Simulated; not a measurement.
The system is GaP.

```
Ga P
1.0
     3.84172    0.00000    0.00000
    -1.92086    3.32703    0.00000
     0.00000    0.00000    6.33293
Ga P
2 2
Cartesian
  0.0000 2.2180 0.0003
  1.9209 1.1090 3.1668
  0.0000 2.2180 2.3682
  1.9209 1.1090 5.5346
```

Measurements of this composition are mostly on another form, of space group No. 216.

| Quantity | Value |
| --- | --- |
| Program | unnamed code |
| Task | relaxation of cell and atoms |
| Functional | PBE |
| Potentials or basis | built-in PAW |
| Cutoff | 420 eV (not typed: the program's choice for these potentials) |
| k mesh | 8 × 8 × 4 |
| Occupations | fermi-dirac, width 0.05 eV |
| Spin | no spin polarisation |

At the start: volume 20.24 Å³/atom.

Where does the relaxation end?

It ends after 4 steps and the volume is 20.85 Å³/atom (+3.0 %); space group P6_3mc (No. 186, to 0.05 Å).

Step by step:
```
step  energy change (eV)  largest force (eV/Å)  volume (Å³)
   1              0.0000                0.0031        80.94
   2             -0.0169                0.0012        82.69
   3             -0.0183                0.0002        83.41
   4             -0.0190                0.0002        83.41
```

Final structure:
```yaml
crystal:
  lattice:
    - [3.88117, 0.00000, 0.00000]
    - [-1.94059, 3.36119, 0.00000]
    - [0.00000, 0.00000, 6.39353]
  atoms:
    - { symbol: Ga, position: [0.33333, 0.66667, 0.99995] }
    - { symbol: Ga, position: [0.66667, 0.33333, 0.49995] }
    - { symbol: P, position: [0.33333, 0.66667, 0.37405] }
    - { symbol: P, position: [0.66667, 0.33333, 0.87405] }
```

Caveat: the plane-wave basis is chosen anew once the cell has moved, so the energies of steps on either side of that aren't comparable.

The PBE cell relaxation behind this (4 atoms in its input) took 27 s of wall time on 2 threads of AMD EPYC (Zen 3), with a peak memory of 0.4 GiB. The command was `dft run input.yaml --threads 2 --pin off --max-ram 5632MiB --backend cpu --events-out ev --progress --plain --runs-dir out`. The host was shared, so the time is rough. The program was a development build.
